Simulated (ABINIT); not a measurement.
# GaP (P6_3mc) in ABINIT: notebook, part 2 of 2

ABINIT 10.8.3 (patched build). Earlier steps stand in the parts before.

## Step 3: Single point, PBE (cell relaxed)

The input, run.abi:

```
# Pseudopotentials
pp_dirpath "./"
pseudos "Ga.GGA_PBE-JTH.xml, P.GGA_PBE-JTH.xml"

# Structure
acell 3*1.0
rprim
     7.3403733002     0.0000000000     0.0000000000
    -3.6701866596     6.3569497527     0.0000000000
     0.0000000000     0.0000000000    12.0901574145
ntypat 2
znucl 31 15
natom 4
typat 1 1 2 2
xcart
    -0.0000000430     4.2379665230    -0.0004493912
     3.6701866837     2.1189832297     6.0446293161
    -0.0000000430     4.2379665230     4.5221682642
     3.6701866837     2.1189832297    10.5672469715
chkprim 0
chksymtnons 0
tolsym 1.0e-6

# Plane-wave basis
ecut 15.0
pawecutdg 30.0

# k points
kptopt 1
ngkpt 6 6 3
nshiftk 1
shiftk 0.0 0.0 0.0

# Exchange and correlation
ixc 11

# Bands and occupations
nband 22
occopt 3
tsmear 0.00183747

# SCF cycle
nstep 100
tolvrs 1.0e-9

# Output
iomode 3
prtwf 0
prteig 0
prtebands 0
prtden 1
prtvha 1
prtvclmb 1
prtpot 1
```

Potentials or basis: JTH PAW PBE v2.0.

Started as:

```console
> abinit run.abi > log 2>&1
```

run.abo:

```text
.Version 10.8.3 of ABINIT
 Symmetries : space group P6_3 m c (#186); Bravais hP (primitive hexag.)
================================================================================
 Values of the parameters that define the memory need of the present run
     intxc =       0    ionmov =       0      iscf =      17    lmnmax =      18
     lnmax =       6     mgfft =      45  mpssoang =       3    mqgrid =    3001
     natom =       4  nloc_mem =       2    nspden =       1   nspinor =       1
    nsppol =       1      nsym =      12    n1xccc =       1    ntypat =       2
    occopt =       3   xclevel =       2
       mpw =        1579          nfft =       32805          nkpt =          14
 PAW method is used; the additional fine FFT grid is defined by:
   mgfftf=        60    nfftf =     96000
================================================================================
================================================================================

--------------------------------------------------------------------------------
------------- Echo of variables that govern the present computation ------------
--------------------------------------------------------------------------------
 -outvars: echo values of preprocessed input variables --------
            acell      1.0000000000E+00  1.0000000000E+00  1.0000000000E+00 Bohr
              amu      6.97230000E+01  3.09737620E+01
          chkprim           0
      chksymtnons           0
             ecut      1.50000000E+01 Hartree
              ixc          11
         kptrlatt        6    0    0      0    6    0      0    0    3
          kptrlen      3.62704722E+01
            natom           4
            nband          22
            ngfft          27      27      45
          ngfftdg          40      40      60
             nkpt          14
            nstep         100
             nsym          12
           ntypat           2
           occopt           3
        pawecutdg      3.00000000E+01 Hartree
         pawxcdev           0
        prtebands           0
           prteig           0
           prtpot           1
         prtvclmb           1
           prtvha           1
            prtwf           0
            rprim      7.3403733002E+00  0.0000000000E+00  0.0000000000E+00
                      -3.6701866596E+00  6.3569497527E+00  0.0000000000E+00
                       0.0000000000E+00  0.0000000000E+00  1.2090157415E+01
          spgroup         186
           tolsym      1.00000000E-06
           tolvrs      1.00000000E-09
           tsmear      1.83747000E-03 Hartree
            typat      1  1  2  2
           useylm           1
           xangst     -8.1824642342E-09  2.2426352946E+00 -2.3780755520E-04
                       1.9421791272E+00  1.1213176487E+00  3.1986800803E+00
                      -8.1824642342E-09  2.2426352946E+00  2.3930283877E+00
                       1.9421791272E+00  1.1213176487E+00  5.5919462755E+00
            xcart     -1.5462616438E-08  4.2379665071E+00 -4.4939115000E-04
                       3.6701866378E+00  2.1189832562E+00  6.0446293161E+00
                      -1.5462616438E-08  4.2379665071E+00  4.5221682642E+00
                       3.6701866378E+00  2.1189832562E+00  1.0567246972E+01
             xred      3.3333333251E-01  6.6666666750E-01 -3.7169999909E-05
                       6.6666666584E-01  3.3333333417E-01  4.9996283000E-01
                       3.3333333251E-01  6.6666666750E-01  3.7403717001E-01
                       6.6666666584E-01  3.3333333417E-01  8.7403717001E-01
            znucl       31.00000   15.00000

================================================================================

 chkinp: Checking input parameters for consistency.

================================================================================
== DATASET  1 ==================================================================

[... 128 lines left out ...]
    1       0.000000000000     -0.000000000000     -0.000046879404
    2      -0.000000000000      0.000000000000     -0.000046879404
    3      -0.000000000000      0.000000000000      0.000002965477
    4       0.000000000000      0.000000000000      0.000002965477

 cartesian coordinates (angstrom) at end:
    1     -0.00000000818246     2.24263529460597    -0.00023780755520
    2      1.94217912716901     1.12131764870525     3.19868008026629
    3     -0.00000000818246     2.24263529460597     2.39302838768642
    4      1.94217912716901     1.12131764870525     5.59194627550790

 cartesian forces (hartree/bohr) at end:
    1     -0.00000000000000     0.00000000000000     0.00000206138265
    2      0.00000000000000    -0.00000000000000     0.00000206138265
    3      0.00000000000000     0.00000000000000    -0.00000206138265
    4     -0.00000000000000    -0.00000000000000    -0.00000206138265
 frms,max,avg= 1.1901398E-06 2.0613827E-06   0.000E+00  0.000E+00  1.816E-06 h/b

 cartesian forces (eV/Angstrom) at end:
    1     -0.00000000000000     0.00000000000000     0.00010600055803
    2      0.00000000000000    -0.00000000000000     0.00010600055803
    3      0.00000000000000     0.00000000000000    -0.00010600055803
    4     -0.00000000000000    -0.00000000000000    -0.00010600055803
 frms,max,avg= 6.1199451E-05 1.0600056E-04   0.000E+00  0.000E+00  9.339E-05 e/A
 length scales=  1.000000000000  1.000000000000  1.000000000000 bohr
              =  0.529177210544  0.529177210544  0.529177210544 angstroms
 Fermi (or HOMO) energy (hartree) =   0.20397   Average Vxc (hartree)=  -0.33797
 Eigenvalues (hartree) for nkpt=  14  k points:
 kpt#   1, nband= 22, wtk=  0.00926, kpt=  0.0000  0.0000  0.0000 (reduced coord)
  -0.35880   -0.35614   -0.35598   -0.35598   -0.35550   -0.35550   -0.35322   -0.35322
  -0.35255   -0.35255   -0.27442   -0.20257   -0.06126    0.13609    0.13609    0.17378
   0.17989    0.17989    0.22687    0.23779    0.31497    0.31497
      occupation numbers for kpt#   1
   2.00000    2.00000    2.00000    2.00000    2.00000    2.00000    2.00000    2.00000
   2.00000    2.00000    2.00000    2.00000    2.00000    2.00000    2.00000    2.00000
   2.00000    2.00000    0.00001    0.00000    0.00000    0.00000
 prteigrs : prtvol=0 or 1, do not print more k-points.

--- !EnergyTerms
iteration_state     : {dtset: 1, }
comment             : Components of total free energy in Hartree
kinetic             :  1.48331057785663E+01
hartree             :  5.61175546571751E+01
xc                  : -7.72384537829403E+00
Ewald energy        : -9.53589562704231E+01
psp_core            :  3.07092988250430E+00
local_psp           : -1.45958301016771E+02
PAW spherical_terms :  3.47290352890205E+00
internal            : -1.71546608818340E+02
'-kT*entropy'       : -3.98249335961750E-09
total_energy        : -1.71546608822323E+02
total_energy_eV     : -4.66802103185244E+03
...

--- !EnergyTermsDC
iteration_state     : {dtset: 1, }
comment             : '"Double-counting" decomposition of free energy'
band_energy         : -7.21172799049198E+00
Ewald energy        : -9.53589562704231E+01
psp_core            :  3.07092988250430E+00
xc_dc               : -5.49613098799721E+01
PAW spherical_terms : -1.70855295995935E+01
internal            : -1.71546593857976E+02
'-kT*entropy'       : -3.98249335961750E-09
total_energy_dc     : -1.71546593861959E+02
total_energy_dc_eV  : -4.66802062476020E+03
...

--- !EnergyTermsWithPAWCore
iteration_state     : {dtset: 1, }
comment             : 'Components of total free energy, including PAW core contributions'
Total energy        : -4.57234450966954E+03
Total energy DC     : -4.57234449470918E+03
Total energy (eV)   : -1.24419832502309E+05
Total energy DC (eV): -1.24419832095216E+05
...

 Cartesian components of stress tensor (hartree/bohr^3)
  sigma(1 1)=  6.40090313E-06  sigma(3 2)=  0.00000000E+00
  sigma(2 2)=  6.40090061E-06  sigma(3 1)=  0.00000000E+00
  sigma(3 3)=  7.04523901E-06  sigma(2 1)=  8.14434695E-12

-Cartesian components of stress tensor (GPa)         [Pressure= -1.9464E-01 GPa]
- sigma(1 1)=  1.88321072E-01  sigma(3 2)=  0.00000000E+00
- sigma(2 2)=  1.88320998E-01  sigma(3 1)=  0.00000000E+00
- sigma(3 3)=  2.07278088E-01  sigma(2 1)=  2.39614960E-07

== END DATASET(S) ==============================================================
================================================================================

 -outvars: echo values of variables after computation  --------
            acell      1.0000000000E+00  1.0000000000E+00  1.0000000000E+00 Bohr
           etotal     -1.7154659386E+02
            fcart     -3.2867676088E-26  3.7952323216E-26  2.0613826545E-06
                       4.2258440684E-26 -2.7108802269E-26  2.0613826545E-06
                       1.4086146895E-26  2.1050726862E-35 -2.0613826545E-06
                      -2.3476911491E-26 -1.0843520968E-26 -2.0613826545E-06
            rprim      7.3403733002E+00  0.0000000000E+00  0.0000000000E+00
                      -3.6701866596E+00  6.3569497527E+00  0.0000000000E+00
                       0.0000000000E+00  0.0000000000E+00  1.2090157415E+01
           strten      6.4009031273E-06  6.4009006141E-06  7.0452390070E-06
                       0.0000000000E+00  0.0000000000E+00  8.1443469467E-12
           xangst     -8.1824642342E-09  2.2426352946E+00 -2.3780755520E-04
                       1.9421791272E+00  1.1213176487E+00  3.1986800803E+00
                      -8.1824642342E-09  2.2426352946E+00  2.3930283877E+00
                       1.9421791272E+00  1.1213176487E+00  5.5919462755E+00
             xred      3.3333333251E-01  6.6666666750E-01 -3.7169999909E-05
                       6.6666666584E-01  3.3333333417E-01  4.9996283000E-01
                       3.3333333251E-01  6.6666666750E-01  3.7403717001E-01
                       6.6666666584E-01  3.3333333417E-01  8.7403717001E-01
 Calculation completed.
```

What came out:

```yaml
Free_energy: -4668.0206 eV
Pressure: -0.2 GPa
Band_gap_on_the_k_mesh: 1.28 eV, direct
Valence_electrons_inside_the_program's_atomic_spheres: Ga 11.06; P 1.58
```

Caveat: an odd mesh through Γ misses points on the zone boundary, where band edges often lie.
